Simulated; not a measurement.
## LaZn: one input, then a changed one

The cell is COD entry 9008827, as deposited and not checked against the literature; nothing was relaxed. The listed cell was then made from it by scaling, straining or moving an atom.

First run: DFT, PBE, all-electron PAW with datasets made for the crystal, scalar-relativistic.

Command: `dft run input.yaml --threads 1 --pin off --max-ram 2048MiB --backend cpu --events-out ev --progress --plain --runs-dir out` The run took 11 s on 1 thread of Intel(R) Xeon(R) Platinum 8259CL CPU @ 2.50GHz (Skylake/Cascade Lake), with other jobs on the host, peak memory 0.52 GiB.

```yaml
crystal:
  lattice:
    - [3.7993477643, 0.0, 0.0]
    - [0.0, 3.7993477643, 0.0]
    - [0.0, 0.0, 3.7993477643]
  atoms:
    - { symbol: La, position: [0.5, 0.5, 0.5] }
    - { symbol: Zn, position: [0.0, 0.0, 0.0] }
kpoints:
  mp_grid: { grid: [9, 9, 9] }
scf:
  occupations: { method: fermi_dirac, width: 0.05 }
hamiltonian:
  xc: pbe
  pseudopotentials: { kind: all_electron, datasets: crystal }
output:
  forces: true
  stress: true
  eigenvalues: true
  efg: { contact_densities: true }
```

Result: converged; pressure -1.12 GPa; 10 SCF iterations.

Spin–orbit coupling is left out, though it moves levels of the heavy atoms by tenths of an eV or more.

A second run of a changed input logged this at its end:

```
Error: YAML parse error: `scf.occupations.method` is required: fixed only where the cell keeps a band gap throughout the run, explicit beside scf.occupations.values (under evaluate: without them), else a smearing such as fermi_dirac (scf.occupations.width is optional; its entry in the input reference gives the default)
```

Problem. What was wrong with the input?

Solution. No occupation method, by this change (others could give a like log):
```diff
@@ -10,5 +10,5 @@
   mp_grid: { grid: [9, 9, 9] }
 scf:
-  occupations: { method: fermi_dirac, width: 0.05 }
+  max_iter: 50
 hamiltonian:
   xc: pbe
```
